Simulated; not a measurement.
# Could Hf$_{2}$S exist in this structure?

Plane-wave DFT with scalar-relativistic PAW potentials. The crystal relaxes under PBE to P6_3/mmc with a = 3.388 Å, c = 11.805 Å, 19.56 Å³/atom. No spin polarisation. Whether it is the stable form of this composition wasn't checked.

```yaml
crystal:
  lattice:
    - [3.38818, 0.00000, 0.00000]
    - [-1.69409, 2.93425, 0.00000]
    - [0.00000, 0.00000, 11.80504]
  atoms:
    - { symbol: Hf, position: [0.66667, 0.33333, 0.89940] }
    - { symbol: Hf, position: [0.33333, 0.66667, 0.39940] }
    - { symbol: Hf, position: [0.66667, 0.33333, 0.60060] }
    - { symbol: Hf, position: [0.33333, 0.66667, 0.10060] }
    - { symbol: S, position: [0.00000, 0.00000, 0.75000] }
    - { symbol: S, position: [0.00000, 0.00000, 0.25000] }
```

Question: Test it against the elements, against displacements at the zone centre and against strain.

Answer:
- Energy over the elements: -1.025 eV/atom (PBE, standard states in the same functional, gases uncorrected)
- Optical modes at Γ: all 15 real, 75 to 304 cm⁻¹ (PBE, no gap at this level, so no LO-TO term)
- Least eigenvalue of the elastic tensor: 58 GPa (PBE, smearing 0.15 eV on a cell relaxed with it; where the run has no gap this value hangs on mesh and smearing)

It passes all three tests. So it is a local minimum against everything tried and bound against the elements. Modes at other wave vectors, other structures and decomposition into other compounds weren't tested here.

Spin-orbit coupling is left out, which matters for the bands of heavy elements.

Run times: 5 timed runs behind this took 16 s to 19 min of wall time each (median 4.1 min), on 1 to 10 threads of Intel Xeon Platinum 8175M (Skylake/Cascade Lake) or Intel Xeon Platinum 8259CL (Skylake/Cascade Lake), where recorded. For example: PBE cell relaxation (6 atoms), 4.1 min on one thread; PBE phonon run, 8.8 min on 2 threads; PBE elastic-constant run (6 atoms), 19 min on 2 threads. Each time covers all that its run computed. Some hosts were shared with other jobs. The program was a development build.
